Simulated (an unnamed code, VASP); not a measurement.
# Cross-check of CsCa2Ta3O10 (P4/mmm) between VASP and the unnamed code, part 2 of 2

Wanted: the spread between two codes on one cell, functional and k mesh. The structure shown is the end of the unnamed-code relaxation below.

VASP 6.6.1 and the unnamed code.

So far: The structure; the unnamed code: relaxation, PBEsol.

## 3. VASP: single point, PBEsol

Level of this step: VASP Kohn-Sham DFT of a periodic cell, PBEsol, VASP PAW PBE potentials, recommended; plane waves and PAW (Cs_sv, Ca_sv, Ta_pv, O) (VASP).

The same cell, functional, mesh and smearing now go to VASP, with its own data sets.

Lines of VASP's logs that name or quote its potential files are left out.

File INCAR:

```
SYSTEM = CsCa2Ta3O10
PREC = Accurate ; ENCUT = 520
EDIFF = 1E-7 ; ISMEAR = 0
SIGMA = 0.025 ; LREAL = Auto
LASPH = .True. ; NELM = 100
ALGO = Normal ; ISIF = 2
LWAVE = .False. ; LCHARG = .True.
GGA = PS ; LELF = .True.
LVHAR = .True. ; NBANDS = 282
```

File POSCAR:

```
CsCa2Ta3O10
1.0
    7.6808240000     -0.0000090000      0.0002040000
   -0.0000090000      7.5893270000      0.0191550000
    0.0004020000      0.0377910000     15.5183070000
Cs Ca Ta O
4 8 12 40
Direct
    0.2523200000      0.2784700000      0.4946800000
    0.2509500000      0.7786300000      0.5036100000
    0.7509000000      0.2203900000      0.4957500000
    0.7523700000      0.7204900000      0.5051700000
    0.2505100000      0.2830300000      0.1444400000
    0.2610400000      0.2568700000      0.8620200000
    0.2544600000      0.7566000000      0.1500900000
    0.2647800000      0.7762900000      0.8596700000
    0.7647600000      0.2231800000      0.1399500000
    0.7544400000      0.2427800000      0.8495100000
    0.7611000000      0.7424900000      0.1376100000
    0.7505200000      0.7164500000      0.8551600000
    0.0122900000     -0.0071500000      1.0018600000
    0.0065900000      0.0070600000      0.2800700000
   -0.0002200000     -0.0069600000      0.7211900000
    1.0090900000      0.5076100000     -0.0014600000
   -0.0041600000      0.4992900000      0.2808400000
    0.0065100000      0.5014200000      0.7209800000
    0.5123200000      0.0065700000     -0.0022500000
    0.4997600000      0.0063800000      0.2784000000
    0.5065700000     -0.0076400000      0.7195100000
    0.5091100000      0.4918000000      0.0010500000
    0.5065000000      0.4980200000      0.2786500000
    0.4958300000      0.5001300000      0.7187900000
    0.0030300000      0.2560600000      0.2350900000
    0.2533700000      1.0155400000      0.2338700000
    1.0016800000      0.2458900000      0.7446300000
    0.2538200000     -0.0174400000      0.7349800000
   -0.0449500000     -0.0268200000      0.1245800000
    1.0502200000      1.0222300000      0.8797900000
    1.0308700000      1.0261400000      0.3939100000
   -0.0253700000      0.9775400000      0.6073300000
    0.0230200000      0.2514300000      0.0210200000
    0.2433700000     -0.0786200000      0.0217500000
    1.0077100000      0.7542700000      0.2599400000
    0.2513100000      0.4947700000      0.2644300000
    0.0066400000      0.7448100000      0.7656100000
    0.2530600000      0.4956700000      0.7656400000
    1.0451500000      0.5445000000      0.1205500000
    0.9390900000      0.4699000000      0.8799000000
    0.9725800000      0.4783900000      0.3946200000
    0.0306700000      0.5190000000      0.6071300000
   -0.0963300000      0.7533600000      0.9883500000
    0.2393200000      0.5450700000     -0.0383600000
    0.5064200000      0.2546900000      0.2340100000
    0.7537700000      1.0172000000      0.2646800000
    0.5080300000      0.2451900000      0.7396400000
    0.7534200000     -0.0161100000      0.7657000000
    0.5502700000      0.9772200000      0.1198300000
    0.4551200000      1.0262800000      0.8750400000
    0.4745000000      1.0218700000      0.3922500000
    0.5307900000      0.9732300000      0.6056700000
    0.4036900000      0.2460800000      1.0112400000
    0.7433700000      1.0781400000      0.9778800000
    0.5017100000      0.7535700000      0.2549500000
    0.7530100000      0.5037400000      0.2340100000
    0.5030200000      0.7434300000      0.7645200000
    0.7513600000      0.5049400000      0.7351600000
    0.4390800000      0.5295100000      0.1196800000
    0.5451800000      0.4549800000      0.8790300000
    0.5305200000      0.4804800000      0.3925000000
    0.4725600000      0.5210300000      0.6050100000
    0.5230000000      0.7480100000      0.9785800000
    0.7393200000      0.4543900000      1.0379700000
```

File KPOINTS:

```
Automatic mesh
0
Gamma
  1 1 1
  0 0 0
```

The projector-augmented-wave data sets are Cs_sv, Ca_sv, Ta_pv and O (PBE family, release 64).

Command:

```console
mpirun -np 1 vasp_gam > vasp.out
```

Numbers of over 12 decimals in the logs are rounded to 6 here.

What it wrote:

```text
[banner, memory and clock lines left out]
POSCAR found type information on POSCAR CsCaTaO
[...]
|                                                                             |
|                                                                             |
|     You enforced a specific xc type in the INCAR file but a different       |
|     [... a line on the potential file left out ...]
|     I HOPE YOU KNOW WHAT YOU ARE DOING!                                     |
|                                                                             |

|                                                                             |
|           W    W    AA    RRRRR   N    N  II  N    N   GGGG   !!!           |
|           W    W   A  A   R    R  NN   N  II  NN   N  G    G  !!!           |
|           W    W  A    A  R    R  N N  N  II  N N  N  G       !!!           |
|           W WW W  AAAAAA  RRRRR   N  N N  II  N  N N  G  GGG   !            |
|           WW  WW  A    A  R   R   N   NN  II  N   NN  G    G                |
[...]
|     the crytalline lattice vectors.                                         |
|                                                                             |
|     Suggested SOLUTIONS:                                                    |
|      ) Refine the lattice parameters of your structure,                     |
|                                                                             |

 LDA part: xc-table for (Slater+PW92), standard interpolation
 POSCAR, INCAR and KPOINTS ok, starting setup
[...]
entering main loop
N       E                     dE             d eps       ncg     rms          rms(c)
DAV:   1     0.692393633767E+04    0.69239E+04   -0.29639E+05   564   0.183E+03
DAV:   2     0.293052573378E+03   -0.66309E+04   -0.64147E+04   724   0.536E+02
DAV:   3    -0.623367868855E+03   -0.91642E+03   -0.90722E+03   638   0.194E+02
DAV:   4    -0.664434394904E+03   -0.41067E+02   -0.40924E+02   712   0.405E+01
[...]
DAV:  18    -0.569660086063E+03   -0.89897E-06   -0.19937E-06   696   0.342E-03    0.170E-03
DAV:  19    -0.569660086171E+03   -0.10812E-06   -0.41201E-07   496   0.150E-03    0.818E-04
DAV:  20    -0.569660086153E+03    0.18816E-07   -0.89784E-08   368   0.752E-04
   1 F= -.56966009E+03 E0= -.56966009E+03  d E =-.498685E-15
```

OUTCAR, selected parts (step 3):

```text
 POSITION                                       TOTAL-FORCE (eV/Angst)
 -----------------------------------------------------------------------------------
      1.93822      2.13209      7.68198         0.002736     -0.000377      0.004971
      1.92770      5.92831      7.83014        -0.001929     -0.001368     -0.004119
      5.76773      1.69134      7.69758        -0.001957      0.000883      0.004240
      5.77902      5.48712      7.85334         0.002987      0.001164     -0.004799
      1.92418      2.15346      2.24694        -0.009303     -0.020768     -0.020174
      2.00535      1.98204     13.38206        -0.018562      0.014715      0.005608
      1.95452      5.74775      2.34369        -0.001275      0.018516      0.002512
      2.03407      5.92400     13.35555        -0.011729     -0.014871      0.010113
      5.87404      1.69907      2.17622        -0.012250      0.013529     -0.009596
      5.79506      1.87463     13.18776        -0.000329     -0.018355     -0.003647
      5.84592      5.64019      2.14985        -0.019430     -0.013982     -0.006882
      5.76495      5.46968     13.28451        -0.008614      0.020294      0.018364
      0.09439      7.53513      0.04788        -0.110692      0.017687     -0.002100
      0.05073      0.06416      4.34635        -0.002960     -0.002943     -0.250977
[...]
-----------------------------------------------------------------------------------
    total drift:                               -0.034964      0.007307      0.004544

  FREE ENERGIE OF THE ION-ELECTRON SYSTEM (eV)
  ---------------------------------------------------
  free  energy   TOTEN  =      -569.6600861527 eV

  energy  without entropy=     -569.6600861527  energy(sigma->0) =     -569.66008615
```

The run ends at a pressure of 0.87 GPa, with forces up to 0.31 eV/Å.

## 4. Side by side

Known differences besides the potentials themselves: the data sets hold 512 valence electrons in the unnamed code (on its default PAW (the set named soft_2) files) and 488 in VASP; the cutoff is 420 eV in the unnamed code and 520 eV in VASP (PREC = Accurate, projectors in real space); the unnamed code makes its cores anew for this functional, VASP keeps those of its PBE data sets. Total energies have different zeros and are not compared.

The two programs side by side:

```csv
quantity,unnamed code,VASP,difference
pressure (GPa),0.02,0.87,-0.86
gap on the k mesh (eV),2.958,2.914,+0.044
```

Forces on 7 of the 64 atoms, those with the largest forces and the largest differences (eV/Å; atoms numbered as in POSCAR):

```csv
atom,"unnamed code x, y, z","VASP x, y, z"
O32,"0.004, 0.002, 0.006","-0.028, -0.023, -0.295"
O41,"0.004, 0.000, -0.006","-0.026, -0.027, 0.293"
O42,"-0.003, -0.001, 0.006","0.031, 0.020, -0.297"
O51,"0.003, -0.002, -0.006","-0.030, 0.022, 0.301"
O52,"-0.003, 0.000, 0.009","0.030, -0.026, -0.295"
O61,"-0.003, 0.000, -0.006","0.030, -0.022, 0.304"
O62,"0.003, -0.001, 0.007","-0.027, 0.025, -0.295"
```

The forces differ by 88 meV/Å r.m.s., where the r.m.s. force is 0.003 eV/Å in the unnamed code and 0.086 eV/Å in VASP: the atoms lie near their places of rest in the unnamed code, so a percentage would say little (all taken over all components). A gap on the mesh is an upper bound, since the band edges may lie between its points; neither run holds spin-orbit coupling, which can move the band edges of a compound of Ta.

## 5. Outcome

```
r.m.s. force difference (single point, PBEsol)         : 88 meV/Å
difference in pressure (single point, PBEsol)          : -0.86 GPa
difference in gap on the k mesh (single point, PBEsol) : 0.044 eV
```

The r.m.s. force difference is 88 meV/Å (single point, PBEsol), beyond the 12 meV/Å picked in this series as the mark of a large difference. The data sets hold unlike numbers of valence electrons (512 in the unnamed code and 488 in VASP), so part of the differences may come from the potentials. What causes the difference of the single point, PBEsol pair stays open here. How closely two codes agree says nothing of how well the functional describes the real material.

[Lines on the potential files, build, host, timing and source positions are cut from VASP's logs without a mark.]

[Logs are printed without paths, hosts, clocks, repeated set-up lines and the standing remarks that a program may print on its own settings, such as how far it seeks lower states.]

[Hosts, paths, dates, database ids (printed as entryN), source tags and the programs' standing remarks are cut or masked in the printed files.]

[VASP runs that did not converge can be left out without a line of their own.]
